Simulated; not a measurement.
MnAu:

```xyz
2
Lattice="3.1887 0.0000 0.0000 0.0000 3.1887 0.0000 0.0000 0.0000 3.3099" Properties=species:S:1:pos:R:3 pbc="T T T"
Au    0.0000    0.0000    0.0000
Mn    1.5944    1.5944    1.6549
```

The cell comes from a database or a generator and needn't be the stable form of this composition.

Base run:

| Property | Result |
| --- | --- |
| Program | unnamed code |
| Functional | PBEsol |
| Potentials or basis | all-electron PAW datasets made for the crystal |
| Cutoff | 260 eV (chosen from the basis error) |
| k mesh | 8 × 8 × 8 |
| Occupations | fermi-dirac, width 0.05 eV |
| Spin | collinear spin, ferromagnetic start |
| Starting moments | [0.0, 4.0] μB |

Its results: pressure -7.8 GPa; net moment 4.11 μB per cell; site moments Au +0.08; Mn +3.94 μB.

The run is repeated on the same cell with these changes: potentials or basis from all-electron PAW datasets made for the crystal to all-electron LAPW, non-relativistic; cutoff from 260 eV (chosen from the basis error) to 248 eV (chosen from the basis error). What comes out?

Pressure 6.1 GPa; net moment 3.99 μB per cell; site moments Au +0.03; Mn +3.92 μB.

Caveats: relativity is left out, which matters for the heavier elements (some runs).

The runs don't all hold the same shells in valence.

Cost: of two timed runs behind this (PBEsol band structure; inputs of 2 atoms), the shorter took 22 s of wall time and the longer 35 s, on 2 threads of Arm Neoverse V2. Launch command: `dft run input.yaml --threads 2 --pin off --max-ram 6144MiB --backend cpu --events-out ev --progress --plain --runs-dir out`. The hosts were shared with other jobs. The program was a development build.
